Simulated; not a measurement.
# Cu8O: a trial structure relaxed

Aim: relax Cu8O from this start, structure listed in a database for this formula (Amm2, No. 38), and see where it ends.

Program: an electronic-structure code. Level of theory: DFT PBE, scalar-relativistic, plane waves, PAW. These are calculated values, not measurements.

### Step 1. The starting structure

It takes space group Amm2 (No. 38, orthorhombic). Conventional cell: a = 5.363 Å, b = 5.515 Å, c = 7.301 Å, α = 90.00°, β = 90.00°, γ = 90.00°. Cu (site symmetry m) has 1 O at 1.85 Å as nearest neighbours. Cu (site symmetry m) is surrounded by 12 Cu at 2.52 to 2.79 Å. Cu (site symmetry m) has 12 Cu at 2.52 to 2.84 Å as nearest neighbours. Cu (site symmetry m) has 1 O at 1.90 Å as nearest neighbours. O (site symmetry mm2) is surrounded by 4 Cu at 1.85 to 1.90 Å.

Coordinates:

```xyz
9
Lattice="5.3633 0.0000 0.0000 0.0000 2.7576 3.6503 0.0000 -2.7576 3.6503" Properties=species:S:1:pos:R:3 pbc="T T T"
Cu    0.0000    1.1644    2.6192
Cu    0.0000   -1.1644    2.6192
Cu    2.6817    1.3973    2.7904
Cu    2.6817   -1.3973    2.7904
Cu    1.4210    0.0000    4.5481
Cu    3.9423    0.0000    4.5481
Cu    3.8406    0.0000    1.0416
Cu    1.5227    0.0000    1.0416
O     0.0000    0.0000    7.2037
```

### Step 2. A first look at the start

Input file input.yaml:

```yaml
crystal:
  lattice:
    - [5.363335, 0.0, 0.0]
    - [0.0, 2.757636, 3.65026]
    - [0.0, -2.757636, 3.65026]
  atoms:
    - { symbol: Cu, position: [0.0, 0.569879, 0.147648], spin: 1.0 }
    - { symbol: Cu, position: [0.0, 0.147648, 0.569879], spin: 1.0 }
    - { symbol: Cu, position: [0.5, 0.635565, 0.128865], spin: 1.0 }
    - { symbol: Cu, position: [0.5, 0.128865, 0.635565], spin: 1.0 }
    - { symbol: Cu, position: [0.264951, 0.622987, 0.622987], spin: 1.0 }
    - { symbol: Cu, position: [0.735049, 0.622987, 0.622987], spin: 1.0 }
    - { symbol: Cu, position: [0.716091, 0.142668, 0.142668], spin: 1.0 }
    - { symbol: Cu, position: [0.283909, 0.142668, 0.142668], spin: 1.0 }
    - { symbol: O, position: [0.0, 0.986733, 0.986733] }
basis:
  ecutwfc: 420
kpoints:
  mp_grid: { grid: [4, 4, 4] }
hamiltonian:
  xc: pbe
scf:
  occupations: { method: gaussian, width: 0.1 }
  lower_state_search: "off"
output:
  forces: true
  stress: true
  eigenvalues: true
  populations: true
magnetization:
  spin_polarized: true
```

Started as:

```console
$ dft run input.yaml --threads 4 --pin off --max-ram 10240MiB --backend cpu --events-out ev --progress --plain --runs-dir out
```

What it wrote (excerpt; [...] marks lines left out):

```text
[...]
SCF converged after 24 iterations
Magnetization: -0.0000 μB (79.0000 up, 79.0000 down)
Absolute magnetization: 0.0000 μB (∫|ρ↑−ρ↓|, with the PAW one-centre terms)
Spin contamination: 0.0000 ħ² per cell (⟨S²⟩ above its minimum at these occupations)
[...]
Free energy (F): -53565.919218 eV
[...]
E sigma→0 (E₀):  -53565.914681 eV
Entropy (-TS):   -0.009075 eV (-1.008 meV/atom)
Fermi energy:    15.029155 eV
[...]
--- Forces (eV/Å), atoms counted from 1 ---
  atom   1  Cu    -0.00000000    -0.13416932     0.11155870
  atom   2  Cu    -0.00000000     0.13416932     0.11155870
  atom   3  Cu    -0.00000000     0.00469863    -0.06346367
  atom   4  Cu    -0.00000000    -0.00469863    -0.06346367
  atom   5  Cu    -0.06635895     0.00000000     0.05214335
  atom   6  Cu     0.06635895     0.00000000     0.05214335
  atom   7  Cu     0.06430321     0.00000000    -0.02890210
  atom   8  Cu    -0.06430321     0.00000000    -0.02890210
[...]
--- Stress (GPa, compression-positive) ---
        3.332111       0.000000       0.000000
        0.000000       3.575160       0.000000
        0.000000       0.000000       2.268536
  P = ⅓ Tr σ = 3.0586 GPa (30.586 kbar)
--- Band table (eV; the first three rows and the last of 42) ---
[...]
--- Löwdin populations: 9 sites ---
  site symbol       q [e]    m [muB]
     0     Cu     18.6361    -0.0000
     1     Cu     18.6361    -0.0000
     2     Cu     18.8188     0.0000
     3     Cu     18.8188     0.0000
     4     Cu     18.8468    -0.0000
     5     Cu     18.8468    -0.0000
     6     Cu     18.6246    -0.0000
     7     Cu     18.6246    -0.0000
     8      O      7.0067    -0.0000
  spilling = 0.007220 (of n_electrons = 158.000000)
```

Wall time 27 s (4 threads of Arm Neoverse V2, shared host); peak memory 0.7 GiB.

Site by site:

```
atom  Löwdin electrons
 Cu1             18.64
 Cu2             18.64
 Cu3             18.82
 Cu4             18.82
 Cu5             18.85
 Cu6             18.85
 Cu7             18.62
 Cu8             18.62
  O9              7.01
```

The Löwdin counts miss 1.14 of the 158 electrons, which the atomic orbitals do not span, so they are no charges.

The probe gives pressure 3.1 GPa, largest force 0.17 eV/Å, gap on this mesh none (metal). By this gap the next run takes a mesh of 8×8×8.

### Step 3. Relaxing cell and atoms

Input file input.yaml:

```yaml
crystal:
  lattice:
    - [5.363335, 0.0, 0.0]
    - [0.0, 2.757636, 3.65026]
    - [0.0, -2.757636, 3.65026]
  atoms:
    - { symbol: Cu, position: [0.0, 0.569879, 0.147648] }
    - { symbol: Cu, position: [0.0, 0.147648, 0.569879] }
    - { symbol: Cu, position: [0.5, 0.635565, 0.128865] }
    - { symbol: Cu, position: [0.5, 0.128865, 0.635565] }
    - { symbol: Cu, position: [0.264951, 0.622987, 0.622987] }
    - { symbol: Cu, position: [0.735049, 0.622987, 0.622987] }
    - { symbol: Cu, position: [0.716091, 0.142668, 0.142668] }
    - { symbol: Cu, position: [0.283909, 0.142668, 0.142668] }
    - { symbol: O, position: [0.0, 0.986733, 0.986733] }
basis:
  ecutwfc: 420
kpoints:
  mp_grid: { grid: [8, 8, 8] }
hamiltonian:
  xc: pbe
scf:
  occupations: { method: gaussian, width: 0.1 }
output:
  forces: true
  stress: true
  eigenvalues: true
relax:
  adjacent_minimum: "off"
  f_tol: 0.01
  max_steps: 80
  cell: { stress_tol: 0.05 }
```

Started as:

```console
$ dft run input.yaml --threads 4 --pin off --max-ram 10240MiB --backend cpu --events-out ev --progress --plain --runs-dir out
```

What it wrote:

```text
Warning: RAYON_NUM_THREADS=4 ignored (pool sized by the plan → 4); use --threads N
Engine: dft, aarch64-unknown-linux-gnu
Pseudopotentials: kind: paw
Pseudopotential: Cu, paw, valence charge 19, recommended cutoff 420 eV (normal), Cu.paw
Pseudopotential: O, paw, valence charge 6, recommended cutoff 420 eV (normal), O.paw
Functional definition: PBE
  parameter kappa = 0.804
  parameter beta = 0.06672455060314922
  exchange = pbe_x(kappa = kappa, mu = beta*pi^2/3)
  correlation = pbe_c(beta = beta)
Crystal: 9 atoms, lattice volume = 107.976 Å³
Basis set: ecut = 420 eV, 2101 PW (Γ), exchange–correlation on 72×64×64 points (8 copies of the dense FFT grid, shifted against one another)
Bands: 95, of which v1, the nominal top of the filled ones, is band 79 counted from 1 (78 counted from 0)
Symmetry: 4 space group operations
Space group: Amm2 (ITA 38), of the structure as read, at distance tolerance 4.8e-5 Å
k-points: 105 of 512 (time reversal used)
Non-local potential: Cu, projectors of the file, l = 0: 3, l = 1: 2, l = 2: 3, l = 3: 1
Non-local potential: O, projectors of the file, l = 0: 2, l = 1: 2, l = 2: 1
PAW form: soft (Blöchl's): semilocal exchange-correlation on the pseudo side does not see the compensation charge
PAW one-centre angular grid: Cu, 590 points (default); XC on 64 Gauss nodes
PAW one-centre angular grid: O, 110 points (default); XC on 64 Gauss nodes
Initial density: superposition of atomic densities (neutral atoms: chi_scale 0, normalization atom), corrected by the library's trained network
Initial wavefunctions: pseudopotential atomic-orbital guess
Functional: x = pbe(κ = 0.804, μ = 0.2195149727645171), c = pbe(β = 0.06672455060314922)
SCF iter   1: F=—  HF=-53565.895087 eV  |F-HF|=—  |Δ(HF+E_count)|=         —  Δρ=5.32e-3  dr2=3.55e-2  ethr=1.77e-3  ⟨swp⟩=4.9  Hψ=30316  notcnv=0  defer=513
preconditioner: auto → Kerker (q_TF=auto, 2.907 Å⁻¹)  [metal: Δε(μ)=0.008 eV  Ē_g=9.933 eV  σ=0.100 eV  W_gap=0.05  n_scr=44 (ndim 8)  ℏωp=34.6 eV  f_vac=0.000  D(μ)=2.78/eV (n_scr^D=20)]
SCF iter   2: F=—  HF=-53565.891658 eV  |F-HF|=—  |Δ(HF+E_count)|=   3.43e-3  Δρ=2.25e-3  dr2=1.10e-2  ethr=2.25e-5  ⟨swp⟩=2.1  Hψ=15819  notcnv=0  defer=527
SCF iter   3: F=—  HF=-53565.890032 eV  |F-HF|=—  |Δ(HF+E_count)|=   1.63e-3  Δρ=1.48e-3  dr2=4.81e-3  ethr=6.98e-6  ⟨swp⟩=2.2  Hψ=13477  notcnv=0  defer=527
SCF iter   4: F=—  HF=-53565.889451 eV  |F-HF|=—  |Δ(HF+E_count)|=   5.81e-4  Δρ=4.09e-4  dr2=5.14e-4  ethr=3.04e-6  ⟨swp⟩=1.4  Hψ=9371  notcnv=0  defer=527
SCF iter   5: F=—  HF=-53565.889372 eV  |F-HF|=—  |Δ(HF+E_count)|=   7.89e-5  Δρ=1.71e-4  dr2=3.34e-5  ethr=3.25e-7  ⟨swp⟩=2.0  Hψ=13755  notcnv=0  defer=527
SCF iter   6: F=—  HF=-53565.889364 eV  |F-HF|=—  |Δ(HF+E_count)|=   7.90e-6  Δρ=1.29e-4  dr2=1.41e-5  ethr=2.12e-8  ⟨swp⟩=2.0  Hψ=13757  notcnv=0  defer=527
SCF iter   7: F=—  HF=-53565.889362 eV  |F-HF|=—  |Δ(HF+E_count)|=   2.03e-6  Δρ=4.25e-5  dr2=2.28e-6  ethr=8.90e-9  ⟨swp⟩=2.0  Hψ=13318  notcnv=0  defer=527
SCF iter   8: F=—  HF=-53565.889362 eV  |F-HF|=—  |Δ(HF+E_count)|=   1.92e-7  Δρ=1.77e-5  dr2=5.16e-7  ethr=1.44e-9  ⟨swp⟩=2.0  Hψ=13995  notcnv=0  defer=527
SCF iter   9: F=-53565.889362 eV  HF=-53565.889362 eV  |F-HF|=2.81e-8  |Δ(HF+E_count)|=   4.48e-8  Δρ=4.97e-6  dr2=3.13e-8  ethr=6.33e-11  ⟨swp⟩=7.2  Hψ=46714  notcnv=0
SCF 1 converged in 9 iterations: F = -53565.889362 eV  dr2 = 3.13e-8
relax step   1: F+E_penalty+E_count = -53565.88936218 eV  Δ(F+E_penalty+E_count) = +0.000e0 eV  max|allowed force component| = 1.938e-1 eV/Å  Δτ_max = 0.0000 Å  P = +3.080 GPa  Ω = 107.976 Å³  (9 SCF iters, dr2 threshold 1.00e-7 eV, accepted)
[... from here on, the SCF cycles and remarks between the steps are left out ...]
relax step   2: F+E_penalty+E_count = -53565.91997000 eV  Δ(F+E_penalty+E_count) = -3.061e-2 eV  max|allowed force component| = 2.102e-1 eV/Å  Δτ_max = 0.0127 Å  P = +1.399 GPa  Ω = 109.322 Å³  energy of the carried Pulay correction = -1.822e-3 eV  (7 SCF iters, dr2 threshold 9.00e-7 eV, accepted)
relax step   3: F+E_penalty+E_count = -53565.96558590 eV  Δ(F+E_penalty+E_count) = -4.562e-2 eV  max|allowed force component| = 2.991e-1 eV/Å  Δτ_max = 0.0513 Å  P = -1.192 GPa  Ω = 111.504 Å³  energy of the carried Pulay correction = -4.727e-3 eV  (8 SCF iters, dr2 threshold 9.00e-7 eV, accepted)
relax step   4: F+E_penalty+E_count = -53566.07149598 eV  Δ(F+E_penalty+E_count) = -1.059e-1 eV  max|allowed force component| = 5.825e-1 eV/Å  Δτ_max = 0.1636 Å  P = -3.197 GPa  Ω = 112.482 Å³  energy of the carried Pulay correction = -6.011e-3 eV  (9 SCF iters, dr2 threshold 9.00e-7 eV, accepted)
relax step   5: F+E_penalty+E_count = -53566.25759662 eV  Δ(F+E_penalty+E_count) = -1.861e-1 eV  max|allowed force component| = 7.408e-1 eV/Å  Δτ_max = 0.1986 Å  P = -3.137 GPa  Ω = 110.676 Å³  energy of the carried Pulay correction = -3.631e-3 eV  (9 SCF iters, dr2 threshold 9.00e-7 eV, accepted)
relax step   6: F+E_penalty+E_count = -53566.40561133 eV  Δ(F+E_penalty+E_count) = -1.480e-1 eV  max|allowed force component| = 3.330e-1 eV/Å  Δτ_max = 0.1945 Å  P = -0.273 GPa  Ω = 107.273 Å³  energy of the carried Pulay correction = +9.592e-4 eV  (9 SCF iters, dr2 threshold 9.00e-7 eV, accepted)
relax step   7: F+E_penalty+E_count = -53566.45355151 eV  Δ(F+E_penalty+E_count) = -4.794e-2 eV  max|allowed force component| = 3.241e-2 eV/Å  Δτ_max = 0.0908 Å  P = +0.232 GPa  Ω = 107.098 Å³  energy of the carried Pulay correction = +1.200e-3 eV  (8 SCF iters, dr2 threshold 9.00e-7 eV, accepted)
relax step   8: F+E_penalty+E_count = -53566.45414405 eV  Δ(F+E_penalty+E_count) = -5.925e-4 eV  max|allowed force component| = 5.855e-3 eV/Å  Δτ_max = 0.0041 Å  P = +0.010 GPa  Ω = 107.273 Å³  energy of the carried Pulay correction = +9.595e-4 eV  (6 SCF iters, dr2 threshold 4.24e-7 eV, accepted)
relax step   9: F+E_penalty+E_count = -53566.45414616 eV  Δ(F+E_penalty+E_count) = -2.108e-6 eV  max|allowed force component| = 7.940e-4 eV/Å  Δτ_max = 0.0006 Å  P = +0.003 GPa  Ω = 107.292 Å³  energy of the carried Pulay correction = +9.331e-4 eV  (6 SCF iters, dr2 threshold 7.51e-9 eV, accepted)
relax step  10: F+E_penalty+E_count = -53566.48584810 eV  Δ(F+E_penalty+E_count) = -3.170e-2 eV  max|allowed force component| = 1.279e-2 eV/Å  Δτ_max = 0.0000 Å  P = +0.620 GPa  Ω = 107.292 Å³  stress off target by 1.62e0 GPa  SCF on the basis re-selected at this cell (its energy is not comparable with the rows above)  (9 SCF iters)
relax step  11: F+E_penalty+E_count = -53566.49072768 eV  Δ(F+E_penalty+E_count) = -4.880e-3 eV  max|allowed force component| = 7.311e-3 eV/Å  Δτ_max = 0.0026 Å  P = +0.133 GPa  Ω = 107.602 Å³  energy of the carried Pulay correction = -4.219e-4 eV  (6 SCF iters, dr2 threshold 9.00e-7 eV, accepted)
relax step  12: F+E_penalty+E_count = -53566.49098495 eV  Δ(F+E_penalty+E_count) = -2.573e-4 eV  max|allowed force component| = 1.956e-3 eV/Å  Δτ_max = 0.0012 Å  P = -0.001 GPa  Ω = 107.684 Å³  energy of the carried Pulay correction = -5.309e-4 eV  (6 SCF iters, dr2 threshold 3.76e-7 eV, accepted)
relax step  13: F+E_penalty+E_count = -53566.49161264 eV  Δ(F+E_penalty+E_count) = -6.277e-4 eV  max|allowed force component| = 1.869e-3 eV/Å  Δτ_max = 0.0000 Å  P = +0.003 GPa  Ω = 107.684 Å³  stress off target by 3.67e-2 GPa  SCF on the basis re-selected at this cell (its energy is not comparable with the rows above)  (6 SCF iters)
basis re-selected at this cell: Δ(F+E_penalty+E_count) = -6.277e-4 eV, ΔP = +0.004 GPa vs the last step (what re-selecting the basis moved, of the pressure what is left beyond the Pulay correction that the steps carried, after the strain that the cell walked since its last selection, with what the two solves' SCF thresholds leave and, on support functions, any second-order correction that the steps lacked; it is no measure of the basis error at this ecutwfc). This SCF's stress stands 3.67e-2 GPa from its target on what of the cell is left free (relax.cell.stress_tol is 5.00e-2 GPa) and its largest allowed force component is 1.87e-3 eV/Å (relax.f_tol is 1.00e-2 eV/Å): within both
SCF converged after 6 iterations
Free energy (F): -53566.491613 eV
Harris-Foulkes:  -53566.491613 eV  (|F-HF|=7.28e-11)
Internal energy: -53566.482125 eV  (E = F + TS)
E sigma→0 (E₀):  -53566.486869 eV
Entropy (-TS):   -0.009487 eV (-1.054 meV/atom)
Fermi energy:    15.116616 eV
--- Per-component energies (eV) ---
  E_band       = -3071.017733
  E_kinetic    = 2570.379483
  E_local      = -34201.152881  (includes V_loc(G=0)·N_el)
  E_nonlocal   = 3188.868676
  E_hartree    = 15032.212510
  E_xc         = -784.745718
  E_vxc        = -1011.406728  (∫ρ·V_xc dr)
  E_paw        = -13478.401912  (= ΣΔE_a)
  E_vpaw       = -3682.136163  (= ΣTr[D̂ρ^β])
  E_aug_tail   = 0.004424  (compensation charges beyond the density's cutoff)
  E_ewald      = -25893.646708
  E_smearing   = -0.009487  (= −TS)
  E_closure    = -0.000000  (closes the sum)
  Σ components = -53566.491613   (vs F -53566.491613, Δ=0.00e0)
--- Forces (eV/Å), atoms counted from 1 ---
  atom   1  Cu     0.00000000     0.00083859     0.00010940
  atom   2  Cu    -0.00000000    -0.00083859     0.00010940
  atom   3  Cu     0.00000000    -0.00045740    -0.00010952
  atom   4  Cu    -0.00000000     0.00045740    -0.00010952
  atom   5  Cu    -0.00186929    -0.00000000     0.00041105
  atom   6  Cu     0.00186929    -0.00000000     0.00041105
  atom   7  Cu     0.00132733     0.00000000     0.00000377
  atom   8  Cu    -0.00132733     0.00000000     0.00000377
  atom   9  O      0.00000000     0.00000000    -0.00082669
  max |Σ_I F_I| component: 2.71e-6 eV/Å
--- Stress (GPa, compression-positive) ---
        0.001030      -0.000000      -0.000000
       -0.000000       0.036682       0.000000
       -0.000000       0.000000      -0.029442
  P = ⅓ Tr σ = 0.0028 GPa (0.028 kbar)
--- Band table (eV; the first three rows and the last of 105) ---
  k-point 0: bands = ["-97.3980", "-97.3898", "-97.2390", "-97.2331", "-97.2276", "-97.2248", "-97.2242", "-97.2240", "-54.8950", "-54.8177", "-54.7491", "-54.7402", "-54.7301", "-54.7241", "-54.6570", "-54.6560", "-54.6375", "-54.6348", "-54.6330", "-54.6217", "-54.6193", "-54.6135", "-54.6125", "-54.6007", "-54.6002", "-54.5964", "-54.5866", "-54.5837", "-54.5774", "-54.5737", "-54.5734", "-54.5720", "-4.8164", "7.0522", "8.0920", "8.2338", "8.3274", "10.7580", "10.8623", "10.9517", "11.0228", "11.1050", "11.3139", "11.5879", "11.5941", "11.6011", "11.6286", "11.7368", "11.9593", "12.0429", "12.1578", "12.2184", "12.2239", "12.2894", "12.2990", "12.4208", "12.5777", "12.6301", "12.6506", "12.7021", "12.7336", "12.7368", "13.0837", "13.0871", "13.0908", "13.1582", "13.2311", "13.2505", "13.2559", "13.3460", "13.4301", "13.5111", "13.5852", "13.6287", "13.7587", "13.8504", "14.1597", "14.2809", "14.9130", "15.6588", "16.9610", "17.7453", "18.7379", "20.5354", "20.5613", "21.2528", "21.3879", "21.4568", "22.0223", "22.6865", "22.8770", "23.7934", "24.7419", "25.4657", "26.9863"]
[... 3 lines left out ...]
--- Relaxed structure (11 steps of the walk, 11 accepted, 2 SCFs on fresh bases) ---
  F+E_penalty+E_count = -53566.49161264 eV   max|allowed force component| = 1.869e-3 eV/Å   (the final SCF, on the basis selected at the relaxed cell)
  cell:  # Å, volume = 107.6836 Å³
    - [5.495663656751793, 0.0, 0.0]
    - [0.0, 3.110203026554922, 3.150000692452224]
    - [0.0, -3.110203026554922, 3.150000692452224]
  atoms:
    - { symbol: Cu, position: [-4.4922388049206295e-21, 0.5765892523619737, 0.20118026504732142] }
    - { symbol: Cu, position: [-4.4922388049206295e-21, 0.20118026504732142, 0.5765892523619737] }
    - { symbol: Cu, position: [0.5, 0.5989204962249999, 0.17885506857356798] }
    - { symbol: Cu, position: [0.5, 0.17885506857356798, 0.5989204962249999] }
    - { symbol: Cu, position: [0.2738445360483364, 0.6660102022224033, 0.6660102022224033] }
    - { symbol: Cu, position: [0.7261554639516637, 0.6660102022224033, 0.6660102022224033] }
    - { symbol: Cu, position: [0.7261546678513172, 0.11176002317315174, 0.11176002317315174] }
    - { symbol: Cu, position: [0.2738453321486827, 0.11176002317315174, 0.11176002317315174] }
    - { symbol: O, position: [-4.4922388049206295e-21, 0.888914467001027, 0.888914467001027] }
```

Wall time 7.6 min (4 threads of Arm Neoverse V2, shared host); peak memory 1.1 GiB.

Step by step:

```csv
step,energy from step 1 (eV/cell),largest force component (eV/Å),pressure (GPa),volume (Å³)
1,0.0000,0.1938,3.08,107.98
2,-0.0306,0.2102,1.40,109.32
3,-0.0762,0.2991,-1.19,111.50
4,-0.1821,0.5825,-3.20,112.48
5,-0.3682,0.7408,-3.14,110.68
6,-0.5162,0.3330,-0.27,107.27
7,-0.5642,0.0324,0.23,107.10
8,-0.5648,0.0059,0.01,107.27
9,-0.5648,0.0008,0.00,107.29
10,-0.5965,0.0128,0.62,107.29
11,-0.6014,0.0073,0.13,107.60
12,-0.6016,0.0020,0.00,107.68
13,-0.6023,0.0019,0.00,107.68
```

Step 1 is the start. Steps 10, 13 each repeat the geometry before them on a plane-wave basis chosen anew, so the energy can jump there without any move.

Lengths and angles in the start's conventional setting:

|  | before | after | change |
| --- | --- | --- | --- |
| a (Å) | 5.363 | 5.496 | +2.5 % |
| b (Å) | 5.515 | 6.220 | +12.8 % |
| c (Å) | 7.301 | 6.300 | -13.7 % |
| volume (Å³/atom) | 12.00 | 11.96 | -0.3 % |
| shortest distance (Å) | 1.847 | 1.943 | +5.2 % |
| space group (0.01 Å) | Amm2 | Cmmm | changed |

### Step 4. Results

Formation energies count from the elements, computed with the same settings in runs not shown here.

```
                          quantity                                                                      value
               cell (conventional)  a = 6.220 Å, b = 6.300 Å, c = 5.496 Å, α = 90.00°, β = 90.00°, γ = 90.00°
                       space group                                                              Cmmm (No. 65)
                            volume                                                              11.96 Å³/atom
                   gap on the mesh                                                               none (metal)
formation energy from the elements                                                             -0.013 eV/atom
```

The structure ended in another space group than at the start: Amm2 to Cmmm. With -0.01 eV/atom it lies under the elements, which doesn't yet make it stable against other compounds of them. A spin-polarised run here lost its starting moments, which speaks against magnetism, though one start doesn't rule it out.
